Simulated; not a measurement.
Crystal: SrCo2As2.

```xyz
5
Lattice="-1.9908 1.9908 5.7244 1.9908 -1.9908 5.7244 1.9908 1.9908 -5.7244" Properties=species:S:1:pos:R:3 pbc="T T T"
Sr    0.0000    0.0000    0.0000
As    0.0000    0.0000    7.4262
As    0.0000    0.0000    4.0226
Co    1.9908    0.0000    2.8622
Co    0.0000    1.9908    2.8622
```

The cell is a database's computed one.

```yaml
Program: an electronic-structure code
Task: relaxation of cell and atoms
Functional: PBE
Dispersion: D4
Potentials_or_basis: built-in PAW
Cutoff: "420 eV (not typed: the program's choice for these potentials)"
k_mesh: 9 × 9 × 9
Occupations: fermi-dirac, width 0.05 eV
Spin: collinear spin, ferromagnetic start
Starting_moments: "[0.0, 0.0, 0.0, 2.0, 2.0] μB"
```

At the start: volume 18.15 Å³/atom.

How do energy, volume and symmetry change on relaxing?

It ends after 8 steps and the volume is 17.64 Å³/atom (-2.8 %); space group I4/mmm (No. 139, to 0.05 Å); moment 0.93 μB per cell.

Step by step:
```csv
step,energy change (eV),largest force (eV/Å),volume (Å³)
1,0.0000,0.5517,90.75
2,-0.0393,0.0391,86.70
3,-0.0444,0.0493,87.95
4,-0.0451,0.0197,88.12
5,-0.0457,0.0150,88.25
6,-0.0458,0.0134,88.17
7,-0.0458,0.0001,88.19
8,-0.0451,0.0002,88.19
```

Final structure:
```yaml
crystal:
  lattice:
    - [-1.96318, 1.96318, 5.72074]
    - [1.96318, -1.96318, 5.72074]
    - [1.96318, 1.96318, -5.72074]
  atoms:
    - { symbol: Sr, position: [0.00000, 0.00000, 0.00000] }
    - { symbol: As, position: [0.64299, 0.64299, 0.00000] }
    - { symbol: As, position: [0.35701, 0.35701, 0.00000] }
    - { symbol: Co, position: [0.25000, 0.75000, 0.50000] }
    - { symbol: Co, position: [0.75000, 0.25000, 0.50000] }
```

Caveat: the plane-wave basis is chosen anew once the cell has moved, so the energies of steps on either side of that aren't comparable; pairwise dispersion overbinds metals, which lowers pressure and volume.

Run time: the PBE+D4 cell relaxation behind this (5 atoms in its input) took 88 s of wall time on 2 threads of Intel Xeon 6975P-C (Granite Rapids), with a peak memory of 0.86 GiB. Launch command: `dft run input.yaml --threads 2 --pin off --max-ram 5632MiB --backend cpu --events-out ev --progress --plain --runs-dir out`. The host was shared, and the program was a development build.
